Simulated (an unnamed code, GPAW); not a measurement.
# CaCd$_{2}$P$_{2}$ with GLLB-SC from a Python script

These are simulated results from GPAW 26.7.0, not measurements. The cell began as a measured structure and was relaxed with r2SCAN in plane waves (unnamed code). All runs are without spin polarisation.

The symmetry is P-3m1 (No. 164, trigonal); conventional cell a = 4.288 Å, c = 7.041 Å, 22.43 Å³ an atom. Ca is surrounded by 6 P at 3.00 Å; Cd is surrounded by 4 P at 2.62–2.80 Å; P is surrounded by 4 Cd at 2.62–2.80 Å and 3 Ca at 3.00 Å.

GLLB-SC is a model potential. Its fundamental gap is the Kohn-Sham gap plus a derivative discontinuity, which the script evaluates at the band edges among the listed k points. Its total energy isn't variational and serves nothing here.

run.py reads:

```python
import json
from ase import Atoms
from gpaw import GPAW, PW, FermiDirac

atoms = Atoms(['Ca', 'Cd', 'Cd', 'P', 'P'],
              cell=[[4.28830009, 0.0, 0.0], [-2.14415005, 3.71377682, 0.0], [0.0, 0.0, 7.04130651]],
              scaled_positions=[[0.0, 0.0, 0.0], [0.333333333, 0.666666667, 0.638213018], [0.666666667, 0.333333333, 0.361786982], [0.333333333, 0.666666667, 0.240841528], [0.666666667, 0.333333333, 0.759158472]],
              pbc=True)
calc = GPAW(mode=PW(400), xc='GLLBSC', kpts={'size': (6, 6, 2), 'gamma': True},
            occupations=FermiDirac(0.02), maxiter=100, legacy_gpaw=True, txt='gpaw.txt')
atoms.calc = calc
res = {'energy': atoms.get_potential_energy(force_consistent=True)}
res['electrons'] = calc.get_number_of_electrons()
res['k'] = calc.get_ibz_k_points().tolist()
res['levels'] = [calc.get_eigenvalues(kpt=i).tolist() for i in range(len(res['k']))]
points = [[0.0, 0.0, 0.0], [0.5, 0.0, 0.0], [0.333333, 0.333333, 0.0], [0.0, 0.0, 0.5], [0.5, 0.0, 0.5], [0.333333, 0.333333, 0.5]]
bands = calc.fixed_density(kpts=points, symmetry='off', nbands=round(res['electrons']) // 2 + 6, convergence={'bands': -2}, txt='bands.txt')
res['points'] = [bands.get_eigenvalues(kpt=i).tolist() for i in range(len(points))]
homo, lumo = bands.get_homo_lumo()
potential = calc.hamiltonian.xc.response.calculate_discontinuity_potential(homo, lumo)
res['discontinuity'] = bands.hamiltonian.xc.response.calculate_discontinuity(potential)
json.dump(res, open('results.json', 'w'))
print('free energy (eV):', round(res['energy'], 5))
```

Command: `python run.py`.

The log gpaw.txt, trimmed of paths, versions and times, then the last line on the terminal. An iter line gives the energy in eV and the logarithms of the changes of orbitals (plane waves alone) and density (c: converged):

```
___ ___ ___ _ _ _
 |   |   |_  | | | |

 | | | | | . | | | |

 |__ |  _|___|_____|  26.7.0
 |___|_|

Input parameters:
  kpts: {gamma: True,
         size: (6, 6, 2)}
  maxiter: 100
  mode: {ecut: 400.0,
         name: pw}
  occupations: {fixmagmom: False,
                name: fermi-dirac,
                width: 0.02}
  xc: GLLBSC

System changes: positions, numbers, cell, pbc, initial_charges, initial_magmoms

Initialize ...

species:
  Ca:
    name:    Calcium
    Z:       20.0
    valence: 10
    core:    10
    charge:  0.0  # [|e|]
    compensation charges:
      type: gauss
      rc: 0.37  # [Å]
      lmax: 2
    cutoffs:
      filter: 2.10  # [Å]
      core: 1.17  # [Å]
    projectors
    | kind |    occ | energy [eV] | rcut [Å] |

    |------|--------|-------------|----------|

    |   3s |  2.000 |     -47.199 |    1.175 |

    |   4s |  2.000 |      -5.401 |    1.175 |

    |   3p |  6.000 |     -27.958 |    1.154 |

    |    p |        |      -0.747 |    1.154 |

    |    d |        |       0.000 |    0.937 |

    Using partial waves for Ca as LCAO basis

  Cd:
    name:    Cadmium
    Z:       48.0
    valence: 12
    core:    36
    charge:  0.0  # [|e|]
    compensation charges:
      type: gauss
      rc: 0.38  # [Å]
      lmax: 2
    cutoffs:
      filter: 2.12  # [Å]
      core: 2.62  # [Å]
    projectors
    | kind |    occ | energy [eV] | rcut [Å] |

    |------|--------|-------------|----------|

    |   5s |  2.000 |      -8.047 |    1.191 |

    |   5p |  0.000 |      -3.235 |    1.228 |

    |   4d | 10.000 |     -14.478 |    1.164 |

    |    s |        |      19.165 |    1.191 |

    |    p |        |      23.976 |    1.228 |

    |    d |        |      12.733 |    1.164 |

    Using partial waves for Cd as LCAO basis

  P:
    name:    Phosphorus
    Z:       15.0
    valence: 5
    core:    10
    charge:  0.0  # [|e|]
    compensation charges:
      type: gauss
      rc: 0.30  # [Å]
      lmax: 2
    cutoffs:
      filter: 1.69  # [Å]
      core: 1.81  # [Å]
    projectors
    | kind |    occ | energy [eV] | rcut [Å] |

    |------|--------|-------------|----------|

    |   3s |  2.000 |     -16.108 |    0.953 |

    |   3p |  3.000 |      -7.835 |    0.953 |

    |    s |        |      11.103 |    0.953 |

    |    p |        |      19.376 |    0.953 |

    |    d |        |       0.000 |    0.953 |

    Using partial waves for P as LCAO basis

Reference energy: -341263.894245  # eV

Spin-paired calculation

Convergence criteria:
 Maximum [total energy] change in last 3 cyles: 0.0005 eV / valence electron
 Maximum integral of absolute [dens]ity change: 0.0001 electrons / valence electron
 Maximum integral of absolute [eigenst]ate change: 4e-08 eV^2 / valence electron
 Maximum number of scf [iter]ations: 100
 (Square brackets indicate name in SCF output, whereas a 'c' in
 the SCF output indicates the quantity has converged.)

Symmetries present (total): 4

  ( 1  1  0)  ( 1  0  0)  (-1  0  0)  (-1 -1  0)
  ( 0 -1  0)  ( 0  1  0)  ( 0 -1  0)  ( 0  1  0)
  ( 0  0  1)  ( 0  0  1)  ( 0  0 -1)  ( 0  0 -1)

72 k-points: 6 x 6 x 2 Monkhorst-Pack grid + [1/12,1/12,1/4]
26 k-points in the irreducible part of the Brillouin zone
       k-points in crystal coordinates                weights
   0:     0.00000000    0.00000000    0.00000000          1/72
   1:     0.00000000    0.00000000    0.50000000          1/72
   2:     0.16666667   -0.33333333    0.00000000          2/72
   3:     0.16666667   -0.33333333    0.50000000          2/72
   4:     0.16666667   -0.16666667    0.00000000          4/72
   5:     0.16666667   -0.16666667    0.50000000          4/72
   6:     0.16666667    0.00000000    0.00000000          2/72
   7:     0.16666667    0.00000000    0.50000000          2/72
   8:     0.33333333   -0.33333333    0.00000000          4/72
   9:     0.33333333   -0.33333333    0.50000000          4/72
          ...
  25:     0.50000000    0.50000000    0.50000000          2/72

Wave functions: Plane wave expansion
  Cutoff energy: 400.000 eV
  Number of coefficients (min, max): 1996, 2052
  Pulay-stress correction: 0.000000 eV/Ang^3 (de/decut=0.000000)
  Using FFTW library
  ScaLapack parameters: grid=1x1, blocksize=None
  Wavefunction extrapolation:
    Improved wavefunction reuse through dual PAW basis

Occupation numbers: Fermi-Dirac:
  width: 0.0200  # eV

Eigensolver
   Davidson(niter=2)

Densities:
  Coarse grid: 20*20*35 grid
  Fine grid: 40*40*70 grid
  Total Charge: 0.000000

Density mixing:
  Method: separate
  Backend: msr1
  Linear mixing parameter: 0.05
  old densities: 10
  Width of damping distribution: 1.1
  Damping of long wavelength oscillations: 20

Hamiltonian:
  XC and Coulomb potentials evaluated on a 40*40*70 grid
  Using the GLLBSC Exchange-Correlation functional
  External potential:
    NoExternalPotential

XC parameters: GLLBSC functional being used consists of
  -----------------------------------------------------------------------
  | Weight | Module     | Description                                   |

  -----------------------------------------------------------------------
  |  1.000 | SCREENING  | GGA_X_PBE_SOL with 2 nearest neighbor stencil |

  |  1.000 | RESPONSE   | eps=0.0500 eV                                 |

  |  1.000 | XC         | GGA_C_PBE_SOL with 2 nearest neighbor stencil |

  -----------------------------------------------------------------------

Total number of cores used: 1

Number of atoms: 5
Number of atomic orbitals: 31
Number of bands in calculation: 31
Number of valence electrons: 44
Bands to converge: occupied

... initialized

Initializing position-dependent things.

Density initialized from atomic densities
Creating initial wave functions:
  31 bands from LCAO basis set
Positions:
   0 Ca     0.000000    0.000000    0.000000    ( 0.0000,  0.0000,  0.0000)
   1 Cd    -0.000000    2.475851    4.493853    ( 0.0000,  0.0000,  0.0000)
   2 Cd     2.144150    1.237926    2.547453    ( 0.0000,  0.0000,  0.0000)
   3 P     -0.000000    2.475851    1.695839    ( 0.0000,  0.0000,  0.0000)
   4 P      2.144150    1.237926    5.345467    ( 0.0000,  0.0000,  0.0000)

Unit cell:
           periodic     x           y           z      points  spacing
  1. axis:    yes    4.288300    0.000000    0.000000    20     0.1857
  2. axis:    yes   -2.144150    3.713777    0.000000    20     0.1857
  3. axis:    yes    0.000000    0.000000    7.041307    35     0.2012

  Lengths:   4.288300   4.288300   7.041307
  Angles:   90.000000  90.000000 120.000000

Effective grid spacing dv^(1/3) = 0.2001

iter:   1   -21.048199
iter:   2   -20.810615   -0.69  -1.14
iter:   3   -24.016906   -0.54  -1.09
iter:   4   -19.465325   -1.01  -1.01
iter:   5   -19.070489   -2.04  -1.22
iter:   6   -18.929905   -2.24  -1.44
iter:   7   -18.928393   -2.91  -1.61
iter:   8   -18.947732c  -2.73  -1.84
iter:   9   -19.025321   -3.22  -2.21
iter:  10   -19.003885   -4.13  -2.80
iter:  11   -19.006183c  -4.72  -3.23
iter:  12   -19.004933c  -5.58  -3.62
iter:  13   -19.000004c  -6.32  -3.92
iter:  14   -19.002733c  -6.72  -3.93
iter:  15   -19.001659c  -7.72c -4.47c

Converged after 15 iterations.

Energy contributions relative to reference atoms: (reference = -341263.894245)

Kinetic:       +109.645837
Potential:      -96.389052
External:        +0.000000
XC:             -32.097811
Entropy (-ST):   -0.000000
Local:           -0.160634
SIC:             +0.000000
--------------------------
Free energy:    -19.001659
Extrapolated:   -19.001659

GLLBSC response reference energy: 5.28875 eV (from HOMO)

Showing only first 2 kpts
 Kpt  Band  Eigenvalues  Occupancy
  0    20      5.28877    2.00000
  0    21      5.28878    2.00000
  0    22      6.55838    0.00000
  0    23      6.61588    0.00000

  1    20      4.75800    2.00000
  1    21      4.75801    2.00000
  1    22      6.69579    0.00000
  1    23      7.45256    0.00000

Fermi level: 6.16319

Gap: 1.270 eV
Transition (v -> c):
  (s=0, k=0, n=21, [0.00, 0.00, 0.00]) -> (s=0, k=0, n=22, [0.00, 0.00, 0.00])
No difference between direct/indirect transitions

free energy (eV): -19.00166
```

The gap in the log is over the mesh alone; results.json adds the listed points. GLLB-SC gives a gap of 1.81 eV (1.270 eV Kohn-Sham over the listed points plus 0.545 eV discontinuity). On the same cell, plane-wave PBE (unnamed code, 12×12×4 k points and the special points) gives a gap of 0.87 eV and r2SCAN a gap of 1.34 eV; on shared hosts these took about 20 and 51 core-seconds on the 5-atom cell. Semilocal gaps usually lie below measured ones.

The runs are scalar-relativistic, without spin-orbit coupling.
